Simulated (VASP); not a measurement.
# ZrSe2 (P-3m1) in VASP: a series of runs, part 3 of 3

VASP 6.6.1. Earlier steps stand in the parts before.

### 4 Single point, PBE, spin-orbit coupling, no magnetisation

Contents of INCAR:

```
ALGO = Normal
EDIFF = 1E-7
ENCUT = 750
GGA = PE
GGA_COMPAT = False
ISIF = 2
ISMEAR = 0
LASPH = True
LCHARG = False
LMAXMIX = 4
LORBIT = 11
LREAL = False
LSORBIT = True
LWAVE = False
MAGMOM = 0 0 0 0 0 0 0 0 0
NBANDS = 40
NELM = 100
PREC = Accurate
SIGMA = 0.02
```

Contents of KPOINTS:

```
k-points
0
Gamma
  8 8 5
```

Contents of POSCAR:

```
ZrSe2
1.0
    3.7980000000      0.0000000000      0.0000000000
   -1.8990000000      3.2891644836      0.0000000000
    0.0000000000      0.0000000000      6.1920000000
Zr Se
1 2
Direct
    0.0000000000      0.0000000000      0.0000000000
    0.6666666667      0.3333333333      0.7500000000
    0.3333333333      0.6666666667      0.2500000000
```

Potentials or basis: VASP PAW PBE potentials, release 64 (Zr_sv, Se).

Command:

```
cat potpaw_PBE.64/Zr_sv/POTCAR potpaw_PBE.64/Se/POTCAR > POTCAR
mpirun -np 1 vasp_ncl > vasp.out
```

OUTCAR:

```text
EDIFF = 1E-7
   ENCUT = 750
   GGA = PE
   ISIF = 2
   ISMEAR = 0
   LASPH = True
   LORBIT = 11
   LREAL = False
   LSORBIT = True
   NELM = 100
   PREC = Accurate

 Found     40 irreducible k-points:

 Following reciprocal coordinates:
            Coordinates               Weight
  0.000000  0.000000  0.000000      1.000000
  0.125000 -0.000000  0.000000      6.000000
  0.250000 -0.000000  0.000000      6.000000
  0.375000 -0.000000  0.000000      6.000000
  0.500000 -0.000000  0.000000      3.000000
  0.125000  0.125000  0.000000      6.000000
   k-points           NKPTS =     40   k-points in BZ     NKDIM =     40   number of bands    NBANDS=     40
   number of dos      NEDOS =    301   number of ions     NIONS =      3
   total plane-waves  NPLWV =  72576
   dimension x,y,z NGX =    36 NGY =   36 NGZ =   56
   dimension x,y,z NGXF=    72 NGYF=   72 NGZF=  112
   ions per type =               1   2
   NGX,Y,Z   is equivalent  to a cutoff of  15.76, 15.76, 15.04 a.u.
   NGXF,Y,Z  is equivalent  to a cutoff of  31.52, 31.52, 30.07 a.u.
 SYSTEM =  unknown system
   PREC   = accura    normal or accurate (medium, high low for compatibility)
   ISTART =      0    job   : 0-new  1-cont  2-samecut
   ICHARG =      2    charge: 1-file 2-atom 10-const
   ISPIN  =      1    spin polarized calculation?
   LNONCOLLINEAR =      T non collinear calculations
   LSORBIT =      T    spin-orbit coupling
   LASPH  =      T    aspherical Exc in radial PAW
   ENCUT  =  750.0 eV  55.12 Ry    7.42 a.u.   8.48  8.48 13.83*2*pi/ulx,y,z
   NELM   =    100;   NELMIN=  2; NELMDL= -5     # of ELM steps
   EDIFF  = 0.1E-06   stopping-criterion for ELM
   LREAL  =      F    real-space projection
   EDIFFG = 0.1E-05   stopping-criterion for IOM
   NSW    =      0    number of steps for IOM
   IBRION =     -1    ionic relax: 0-MD 1-quasi-New 2-CG
   NFREE  =      0    steps in history (QN), initial steepest desc. (CG)
   ISIF   =      2    stress and relaxation
   ISYM   =      2    0-nonsym 1-usesym 2-fastsym
   POTIM  = 0.5000    time-step for ionic-motion
   TEBEG  =    0.0;   TEEND  =   0.0 temperature during run
   PSTRESS=    0.0 pullay stress
   NELECT =      24.0000    total number of electrons
   NUPDOWN=      -1.0000    fix difference up-down
   EMIN   =  10.00;   EMAX   =-10.00  energy-range for DOS
   EFERMI =   0.00;   METHOD = LEGACY
   ISMEAR =     0;   SIGMA  =   0.02  broadening in eV -4-tet -1-fermi 0-gaus
   EFERMI_NEDOS =   21; number of points for ismear=-14 and -15
   IALGO  =     38    algorithm
   IMIX   =      4    mixing-type and parameters
     AMIX     =   0.40;   BMIX     =  1.00
     AMIX_MAG =   1.60;   BMIX_MAG =  1.00
  volume/ion in A,a.u.               =      25.78       174.00
  Fermi-wavevector in a.u.,A,eV,Ry     =   1.108293  2.094371 16.712230  1.228314
  Thomas-Fermi vector in A             =   2.244819
   LORBIT       =     11    0 simple, 1 ext, 2 COOP (PROOUT), +10 PAW based schemes
   GGA     = PE    functional components
   LHFCALC =     F    Hartree Fock is set to
   AEXX    =    0.0000 exact exchange contribution
   IVDW    =     0    specifies the selected vdW correction
   LEPSILON=     F    determine dielectric tensor
   LRPA    =     F    only Hartree local field effects (RPA)
 Gauss-broadening in eV      SIGMA  =   0.02
  energy-cutoff  :      750.00
  volume of cell :       77.35
 maximum number of plane-waves:      7314
 NGX is ok and might be reduce to    36
   NGX = 17   NGY = 17   NGZ = 27

 number of electron      24.0000001 magnetization      -0.0000000      0.0000000      0.0000000

 number of electron      24.0000001 magnetization       0.0000000      0.0000000      0.0000000

 number of electron      24.0000001 magnetization      -0.0000000     -0.0000000     -0.0000000

 number of electron      24.0000001 magnetization      -0.0000000      0.0000000     -0.0000000

 Free energy of the ion-electron system (eV)
  ---------------------------------------------------
  ext. energy  EPLUGINS =         0.00000000
  ---------------------------------------------------
  free energy    TOTEN  =       -19.67577817 eV

  energy without entropy =      -19.67577817  energy(sigma->0) =      -19.67577817

 E-fermi :   4.5505     XC(G=0):  -9.4475

 val. band max:        4.3775406527   @ k =   0.0000   0.0000   0.0000
 cond. band min:       4.6517396223   @ k =   0.5000  -0.0000   0.4000
 fundamental gap:      0.2741989696
 Fermi energy:         4.5504682845

 k-point     1 :       0.0000    0.0000    0.0000
  band No.  band energies     occupation
      1     -45.2263      1.00000
      2     -45.2263      1.00000
      3     -24.3668      1.00000
      4     -24.3668      1.00000
      5     -22.6804      1.00000
      6     -22.6804      1.00000
[... 223 lines left out ...]
     35      11.1228      0.00000
     36      11.1228      0.00000

 [... further k-points ...]

 [bands above 36 left out]

------------------------ aborting loop because EDIFF is reached ----------------------------------------

  FORCE on cell =-STRESS in cart. coord.  units (eV):
  Direction    XX          YY          ZZ          XY          YZ          ZX
  --------------------------------------------------------------------------------------
  -------------------------------------------------------------------------------------
  Total        0.7147834      0.7147834      1.5482702     -0.0000000      0.0000000     -0.0000000
  in kB       14.8051749     14.8051749     32.0690317     -0.0000000      0.0000000     -0.0000000
  external PRESSURE =      20.5597938 kB  Pullay stress =       0.0000000 kB

 VOLUME and BASIS-vectors are now :
 -----------------------------------------------------------------------------
  energy-cutoff  :      750.00
  volume of cell :       77.35
      direct lattice vectors                 reciprocal lattice vectors
     3.798000000  0.000000000  0.000000000     0.263296472  0.152014289  0.000000000
    -1.899000000  3.289164484  0.000000000     0.000000000  0.304028578  0.000000000
     0.000000000  0.000000000  6.192000000     0.000000000  0.000000000  0.161498708

 POSITION                                       TOTAL-FORCE (eV/Angst)
 -----------------------------------------------------------------------------------
      0.00000      0.00000      0.00000         0.000000      0.000000      0.000000
      1.89900      1.09639      4.64400        -0.000000      0.000000     -0.302938
     -0.00000      2.19278      1.54800         0.000000      0.000000      0.302938
 -----------------------------------------------------------------------------------
    total drift:                               -0.000000      0.000000     -0.000000

  FREE ENERGIE OF THE ION-ELECTRON SYSTEM (eV)
  ---------------------------------------------------
  free  energy   TOTEN  =       -19.6757781664 eV

  energy  without entropy=      -19.6757781664  energy(sigma->0) =      -19.67577817

 Spin-Orbit-Coupling matrix elements

 Ion:    1  E_soc:     -0.1424136
 l=   1
     0.0000000    -0.0226798    -0.0226932
    -0.0226798     0.0000000    -0.0226798
    -0.0226932    -0.0226798     0.0000000
 l=   2
     0.0000000    -0.0002731     0.0000000    -0.0002731    -0.0006549
    -0.0002731     0.0000000    -0.0005035    -0.0003998    -0.0002731
     0.0000000    -0.0005035     0.0000000    -0.0005035     0.0000000
    -0.0002731    -0.0003998    -0.0005035     0.0000000    -0.0002731
    -0.0006549    -0.0002731     0.0000000    -0.0002731     0.0000000
 l=   3
     0.0000000     0.0000000     0.0000000     0.0000000     0.0000000     0.0000000     0.0000000
     0.0000000     0.0000000     0.0000000     0.0000000     0.0000000     0.0000000     0.0000000
     0.0000000     0.0000000     0.0000000     0.0000000     0.0000000     0.0000000     0.0000000
     0.0000000     0.0000000     0.0000000     0.0000000     0.0000000     0.0000000     0.0000000
[... 29 lines left out ...]
 l=   2
     0.0000000     0.0000008     0.0000000     0.0000008     0.0000021
     0.0000008     0.0000000     0.0000044     0.0000044     0.0000008
     0.0000000     0.0000044     0.0000000     0.0000044     0.0000000
     0.0000008     0.0000044     0.0000044     0.0000000     0.0000008
     0.0000021     0.0000008     0.0000000     0.0000008     0.0000000
 l=   3
     0.0000000     0.0000000     0.0000000     0.0000000     0.0000000     0.0000000     0.0000000
     0.0000000     0.0000000     0.0000000     0.0000000     0.0000000     0.0000000     0.0000000
     0.0000000     0.0000000     0.0000000     0.0000000     0.0000000     0.0000000     0.0000000
     0.0000000     0.0000000     0.0000000     0.0000000     0.0000000     0.0000000     0.0000000
     0.0000000     0.0000000     0.0000000     0.0000000     0.0000000     0.0000000     0.0000000
     0.0000000     0.0000000     0.0000000     0.0000000     0.0000000     0.0000000     0.0000000
     0.0000000     0.0000000     0.0000000     0.0000000     0.0000000     0.0000000     0.0000000

 total charge

# of ion       s       p       d       tot
------------------------------------------
    1        2.169   6.010   1.467   9.646
    2        1.462   2.409   0.028   3.898
    3        1.462   2.409   0.028   3.898
--------------------------------------------------
tot          5.093  10.827   1.523  17.443

 magnetization (x)

# of ion       s       p       d       tot
------------------------------------------
    1        0.000   0.000   0.000   0.000
    2        0.000   0.000  -0.000   0.000
    3        0.000   0.000  -0.000   0.000
--------------------------------------------------
tot          0.000   0.000  -0.000   0.000

 magnetization (y)

# of ion       s       p       d       tot
------------------------------------------
    1        0.000   0.000   0.000   0.000
    2       -0.000   0.000   0.000  -0.000
    3       -0.000   0.000   0.000  -0.000
--------------------------------------------------
tot         -0.000   0.000   0.000  -0.000

 magnetization (z)

# of ion       s       p       d       tot
------------------------------------------
    1        0.000   0.000   0.000   0.000
    2        0.000   0.000   0.000   0.000
    3        0.000   0.000   0.000   0.000
--------------------------------------------------
tot          0.000   0.000   0.000   0.000
```

Wall time 8.5 min (1 thread of Intel Xeon Platinum 8488C (Sapphire Rapids), shared host); peak memory 0.71 GiB.

These settings aren't checked as converged: the numbers below hold their error.

What came out:

```
Free energy                                           : -19.6758 eV
Pressure                                              : 2.1 GPa
Largest force                                         : 0.303 eV/Å
Valence electrons inside the program's atomic spheres : Zr 9.65; Se 3.90
```

Caveat: this functional lacks dispersion, which binds the layers, so the pressure and a relaxed spacing across them are unreliable.

### 5 Single point, PBE, spin-orbit coupling, no magnetisation

Edit INCAR of step 4 so:

```diff
@@ -2,3 +2,3 @@
 EDIFF = 1E-7
-ENCUT = 750
+ENCUT = 250
 GGA = PE
```

Contents of KPOINTS:

```
k-points
0
Gamma
  4 4 2
```

POSCAR is that of step 4.

Potentials or basis: VASP PAW PBE potentials, release 64 (Zr_sv, Se).

Command:

```
cat potpaw_PBE.64/Zr_sv/POTCAR potpaw_PBE.64/Se/POTCAR > POTCAR
mpirun -np 1 vasp_ncl > vasp.out
```

OUTCAR:

```text
EDIFF = 1E-7
   ENCUT = 250
   GGA = PE
   ISIF = 2
   ISMEAR = 0
   LASPH = True
   LORBIT = 11
   LREAL = False
   LSORBIT = True
   NELM = 100
   PREC = Accurate

 Found      8 irreducible k-points:

 Following reciprocal coordinates:
            Coordinates               Weight
  0.000000  0.000000  0.000000      1.000000
  0.250000 -0.000000  0.000000      6.000000
  0.500000 -0.000000  0.000000      3.000000
  0.250000  0.250000  0.000000      6.000000
  0.000000  0.000000  0.500000      1.000000
  0.250000 -0.000000  0.500000      6.000000
   k-points           NKPTS =      8   k-points in BZ     NKDIM =      8   number of bands    NBANDS=     40
   number of dos      NEDOS =    301   number of ions     NIONS =      3
[... 405 lines left out ...]
     0.0000000     0.0000000     0.0000000     0.0000000     0.0000000     0.0000000     0.0000000
     0.0000000     0.0000000     0.0000000     0.0000000     0.0000000     0.0000000     0.0000000
     0.0000000     0.0000000     0.0000000     0.0000000     0.0000000     0.0000000     0.0000000
     0.0000000     0.0000000     0.0000000     0.0000000     0.0000000     0.0000000     0.0000000
     0.0000000     0.0000000     0.0000000     0.0000000     0.0000000     0.0000000     0.0000000

 total charge

# of ion       s       p       d       tot
------------------------------------------
    1        2.163   6.006   1.448   9.617
    2        1.459   2.424   0.027   3.910
    3        1.459   2.424   0.027   3.910
--------------------------------------------------
tot          5.080  10.853   1.503  17.437

 magnetization (x)

# of ion       s       p       d       tot
------------------------------------------
    1        0.000   0.000   0.000   0.000
    2        0.000   0.000   0.000   0.000
    3        0.000   0.000   0.000   0.000
--------------------------------------------------
tot          0.000   0.000   0.000   0.000

 magnetization (y)

# of ion       s       p       d       tot
------------------------------------------
    1        0.000  -0.000   0.000   0.000
    2        0.000  -0.000   0.000  -0.000
    3        0.000  -0.000   0.000  -0.000
--------------------------------------------------
tot          0.000  -0.000   0.000  -0.000

 magnetization (z)

# of ion       s       p       d       tot
------------------------------------------
    1        0.000   0.000  -0.000   0.000
    2        0.000   0.000   0.000   0.000
    3        0.000   0.000   0.000   0.000
--------------------------------------------------
tot          0.000   0.000  -0.000   0.000
```

stdout:

```text
POSCAR found type information on POSCAR ZrSe
 POSCAR found :  2 types and       3 ions
 scaLAPACK will be used
 LDA part: xc-table for (Slater+PW92), standard interpolation
 POSCAR, INCAR and KPOINTS ok, starting setup
 FFT: planning ... GRIDC
 FFT: planning ... GRID_SOFT
 FFT: planning ... GRID
 WAVECAR not read
 entering main loop
```

It took 30 s on 1 thread of Intel Xeon Platinum 8488C (Sapphire Rapids), shared host; peak memory 0.17 GiB.

These settings aren't checked as converged: the numbers below hold their error.

Results:

```yaml
Free_energy: -19.5587 eV
Largest_force: 0.272 eV/Å
Valence_electrons_inside_the_program's_atomic_spheres: Zr 9.62; Se 3.91
```

Caveat: the k mesh is coarse (spacing up to 0.51 Å⁻¹), so the values aren't converged; the cutoff is under 1.25 times the usual one of these potentials, so pressure, stress and relaxed cells hold a basis-set (Pulay) error; this functional lacks dispersion, which binds the layers, so the pressure and a relaxed spacing across them are unreliable.

### 6 Single point, PBE, spin-orbit coupling, no magnetisation

Edit INCAR of step 5 so:

```diff
@@ -2,3 +2,3 @@
 EDIFF = 1E-7
-ENCUT = 250
+ENCUT = 300
 GGA = PE
```

KPOINTS is that of step 5.

POSCAR is that of step 5.

Potentials or basis: VASP PAW PBE potentials, release 64 (Zr_sv, Se).

Command:

```
cat potpaw_PBE.64/Zr_sv/POTCAR potpaw_PBE.64/Se/POTCAR > POTCAR
mpirun -np 1 vasp_ncl > vasp.out
```

Wall time 32 s (1 thread of Intel Xeon Platinum 8488C (Sapphire Rapids), shared host); peak memory 0.22 GiB.

The run converged, but some of its settings lie outside the range that counts as converged, so its numbers aren't taken as properties of the crystal.

What came out:

```
Free energy                                           : -19.5623 eV
Pressure                                              : 2.4 GPa
Largest force                                         : 0.268 eV/Å
Valence electrons inside the program's atomic spheres : Zr 9.62; Se 3.90
```

Caveat: the k mesh is coarse (spacing up to 0.51 Å⁻¹), so the values aren't converged; this functional lacks dispersion, which binds the layers, so the pressure and a relaxed spacing across them are unreliable.

### 7 The reference run

An earlier run on the cell as given: functional PBE; potentials or basis VASP PAW PBE potentials, release 64 (Zr_sv, Se); cutoff 520 eV; k mesh 8 × 8 × 5; occupations fermi-dirac, width 0.05 eV; no spin polarisation.

* Pressure: 2.0 GPa
* Largest force: 0.301 eV/Å
* Band gap on the k mesh: 0.41 eV, indirect (least direct gap 1.05 eV)
